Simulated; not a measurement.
# Al2HgSe4, relaxation

input.yaml:

```yaml
crystal:
  lattice:
    - [0.0, 5.742169, 0.0]
    - [5.742169, 0.0, 0.0]
    - [2.871084, 2.871084, -5.402146]
  atoms:
    - { symbol: Al, position: [0.75, 0.25, 0.5] }
    - { symbol: Hg, position: [0.0, 0.0, 0.0] }
    - { symbol: Se, position: [0.403, 0.413, 0.724] }
    - { symbol: Se, position: [0.587, 0.127, 0.276] }
    - { symbol: Se, position: [0.873, 0.863, 0.724] }
    - { symbol: Se, position: [0.137, 0.597, 0.276] }
    - { symbol: Al, position: [0.5, 0.5, 0.0] }
  symmetry: { tolerance: 0.0003 }
kpoints:
  mp_grid: { grid: [4, 4, 4], shift: [0.5, 0.5, 0.5] }
magnetization:
  spin_polarized: false
scf:
  occupations: { method: gaussian, width: 0.2865 }
  lower_state_search: light
hamiltonian:
  pseudopotentials: { kind: paw }
  xc: pbe
basis:
  ecutwfc: 420
output:
  forces: true
  stress: true
  eigenvalues: true
  write_density: true
  write_potential: true
  elf: true
  volumetric_format: npy
relax:
  max_steps: 40
  cell: {}
```

Run with:

```bash
dft run input.yaml --threads 1 --pin off --max-ram 2560MiB --backend cpu --events-out ev --progress --plain --runs-dir out
```

Origin of the cell: a database entry, scaled a little.

Output (shortened):

```
Warning: crystal.symmetry: narrowed to the stabiliser of the k-point mesh — unitary ops 4 → 2; excluded 2 operations that carry a point of the 4×4×4 mesh (shift [0.5, 0.5, 0.5]) off the mesh […]
Pseudopotentials: kind: paw
Pseudopotential: Al, paw, valence charge 3, recommended cutoff 420 eV (normal), Al.paw
Pseudopotential: Hg, paw, valence charge 20, recommended cutoff 420 eV (normal), Hg.paw
Pseudopotential: Se, paw, valence charge 16, recommended cutoff 420 eV (normal), Se.paw
Functional definition: PBE
  exchange = pbe_x(kappa = kappa, mu = beta*pi^2/3)
  correlation = pbe_c(beta = beta)
Crystal: 7 atoms, lattice volume = 178.122 Å³
Basis set: ecut = 420 eV, 3499 PW (Γ), exchange–correlation on 80×80×96 points (8 copies of the dense FFT grid, shifted against one another)
Bands: 54, of which v1, the nominal top of the filled ones, is band 45 counted from 1 (44 counted from 0)
Symmetry: 2 space group operations
[… 7 lines left out …]
Initial density: superposition of atomic densities (neutral atoms: chi_scale 0, normalization atom), corrected by the library's trained network
Functional: x = pbe(κ = 0.804, μ = 0.219515), c = pbe(β = 0.066725)
SCF iter   1: F=—  HF=-36769.562897 eV  Δρ=6.89e-4  dr2=7.16e-4
SCF iter   2: F=—  HF=-36769.565957 eV  Δρ=3.60e-4  dr2=1.55e-4
SCF iter   3: F=—  HF=-36769.566225 eV  Δρ=1.22e-4  dr2=2.33e-5
SCF iter   4: F=—  HF=-36769.566251 eV  Δρ=3.70e-5  dr2=3.59e-6
SCF iter   5: F=—  HF=-36769.566254 eV  Δρ=2.04e-5  dr2=9.08e-7
SCF iter   6: F=-36769.566254 eV  HF=-36769.566254 eV  Δρ=5.08e-6  dr2=5.00e-8
relax step   1: F+E_penalty+E_count = -36769.566254 eV  Δ(F+E_penalty+E_count) = +0.000e0 eV  max|allowed force component| = 2.004e-1 eV/Å  Δτ_max = 0.0000 Å  P = +2.734 GPa  Ω = 178.122 Å³ […]
relax step   2: F+E_penalty+E_count = -36769.629880 eV  Δ(F+E_penalty+E_count) = -6.363e-2 eV  max|allowed force component| = 1.355e-1 eV/Å  Δτ_max = 0.0505 Å  P = -0.284 GPa  Ω = 190.479 Å³ […]
relax step   3: F+E_penalty+E_count = -36769.639844 eV  Δ(F+E_penalty+E_count) = -9.965e-3 eV  max|allowed force component| = 2.723e-2 eV/Å  Δτ_max = 0.0215 Å  P = -0.002 GPa  Ω = 188.243 Å³ […]
relax step   4: F+E_penalty+E_count = -36769.640248 eV  Δ(F+E_penalty+E_count) = -4.039e-4 eV  max|allowed force component| = 1.485e-3 eV/Å  Δτ_max = 0.0048 Å  P = +0.008 GPa  Ω = 187.924 Å³ […]
relax step   5: F+E_penalty+E_count = -36769.641795 eV  Δ(F+E_penalty+E_count) = -1.546e-3 eV  max|allowed force component| = 1.467e-3 eV/Å  Δτ_max = 0.0000 Å  P = +0.013 GPa  Ω = 187.924 Å³  stress off target by 2.32e-2 GPa […]
SCF 5 converged in 8 iterations: F = -36769.641795 eV  dr2 = 4.62e-12
basis re-selected at this cell: Δ(F+E_penalty+E_count) = -1.546e-3 eV, ΔP = +0.004 GPa vs the last step (what re-selecting the basis moved, of the pressure what is left beyond the Pulay corre […]
SCF converged after 8 iterations
Free energy (F): -36769.641795 eV
Harris-Foulkes:  -36769.641795 eV  (|F-HF|=0.00e0)
Internal energy: -36769.641795 eV  (E = F + TS)
E sigma→0 (E₀):  -36769.641795 eV
Entropy (-TS):   -0.000000 eV (-0.000 meV/atom)
Fermi energy:    6.623489 eV
--- Per-component energies (eV) ---
  E_band       = -2154.653674
  E_kinetic    = 1121.645093
  E_local      = -14483.414187  (includes V_loc(G=0)·N_el)
  E_nonlocal   = -2290.380985
  E_hartree    = 6889.842662
  E_xc         = -715.609946
  E_vxc        = -711.356828  (∫ρ·V_xc dr)
  E_paw        = -18523.457465  (= ΣΔE_a)
  E_vpaw       = 429.169406  (= ΣTr[D̂ρ^β])
  E_aug_tail   = -0.001472  (compensation charges beyond the density's cutoff)
  E_ewald      = -8768.265495
  E_smearing   = -0.000000  (= −TS)
  Σ components = -36769.641795   (vs F -36769.641795, Δ=0.00e0)
--- Forces (eV/Å), atoms counted from 1 ---
  atom   1  Al    -0.000000    -0.000000    -0.000096
  atom   2  Hg    -0.000000    -0.000000    -0.000066
  atom   3  Se    -0.000123     0.000924     0.001467
  atom   4  Se     0.000902     0.000075    -0.001366
  atom   5  Se     0.000123    -0.000924     0.001467
  atom   6  Se    -0.000902    -0.000075    -0.001366
  atom   7  Al    -0.000000    -0.000000    -0.000040
  max |Σ_I F_I| component: 1.39e-8 eV/Å
--- Stress (GPa, compression-positive) ---
        0.023084       0.000074      -0.000000
        0.000080       0.023087      -0.000000
       -0.000000      -0.000000      -0.008567
  P = ⅓ Tr σ = 0.0125 GPa (0.125 kbar)
--- Relaxed structure (4 steps of the walk, 4 accepted, 1 SCFs on fresh bases) ---
  F+E_penalty+E_count = -36769.641795 eV   max|allowed force component| = 1.467e-3 eV/Å   (the final SCF, on the basis selected at the relaxed cell)
  cell:  # Å, volume = 187.9239 Å³
    - [3.307e-5, 5.864242, -2.713e-7]
    - [5.864285, 3.307e-5, -2.713e-7]
    - [2.932159, 2.932137, -5.464558]
  atoms:
    - { symbol: Al, position: [0.749996, 0.249996, 0.500007] }
    - { symbol: Hg, position: [-9.516e-6, -9.516e-6, 1.903e-5] }
    - { symbol: Se, position: [0.407130, 0.410884, 0.723760] }
    - { symbol: Se, position: [0.589116, 0.130905, 0.276228] }
    - { symbol: Se, position: [0.869110, 0.865356, 0.723760] }
    - { symbol: Se, position: [0.134656, 0.592867, 0.276228] }
    - { symbol: Al, position: [0.500002, 0.500002, -3.571e-6] }
```

Caveats: no spin-orbit coupling, though heavy elements are present; the k mesh keeps only part of the crystal's symmetry; the relaxation held the start's symmetry, so the end may be a saddle point; wide smearing.

It ran for 51 s on 1 thread of Intel(R) Xeon(R) 6975P-C (Granite Rapids), with other jobs on the host, peak memory 0.56 GiB, from the program's own first density.
